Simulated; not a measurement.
## Convergence test, TiSi

Level of theory: DFT PBE, scalar-relativistic, plane waves, PAW.

```yaml
crystal:
  lattice:
    - [3.79895, 0.00000, 0.00000]
    - [0.00000, 1.80670, 2.13948]
    - [0.00000, -1.80670, 2.13948]
  atoms:
    - { symbol: Ti, position: [0.00000, 0.04484, 0.04484] }
    - { symbol: Si, position: [0.50000, 0.55666, 0.55666] }
```

| Property | Result |
| --- | --- |
| plane-wave cutoff | 420 eV |
| occupation rule | Gaussian smearing, 0.1 eV |
| spin treatment | unpolarised |

The atoms are held and the k-point mesh is swept. Energies are extrapolated to zero smearing and count from the reference run, 18×24×24. The cell isn't necessarily relaxed at this level. The meshes are Γ-centred. Pressure is positive in compression.

Times are rough; the reference took 64 s on 1 thread of Intel(R) Xeon(R) Platinum 8259CL CPU @ 2.50GHz (Skylake/Cascade Lake), on a shared host, peak memory 1 GiB.

| mesh | ΔE (meV/atom) | P (GPa) | largest change of a force component (eV/Å) | irreducible points | wall time (s) |
| --- | --- | --- | --- | --- | --- |
| 1×1×1 | 245 | -10.34 | 0.221 | 1 | 0.76 |
| 2×2×2 | -706 | -2.80 | 0.020 | 6 | 1.1 |
| 4×4×4 | 24.6 | -0.56 | 0.024 | 21 | 1.6 |
| 4×6×6 | 3.02 | -0.19 | 0.000 | 39 | 1.8 |
| 6×6×6 | 4.24 | 0.02 | 0.006 | 52 | 2.8 |
| 6×8×8 | 4.03 | 0.06 | 0.005 | 84 | 3.5 |
| 8×10×10 | -2.87 | -0.14 | 0.007 | 155 | 5.8 |
| 10×12×12 | -0.49 | -0.14 | 0.008 | 258 | 9.1 |
| 10×14×14 | -0.21 | -0.01 | 0.000 | 342 | 11 |
| 12×16×16 | 0.29 | -0.10 | 0.000 | 511 | 24 |
| 16×22×22 | -0.13 | -0.09 | 0.001 | 1197 | 51 |
| 18×24×24 | 0.00 | -0.09 | 0.000 | 1570 | 64 |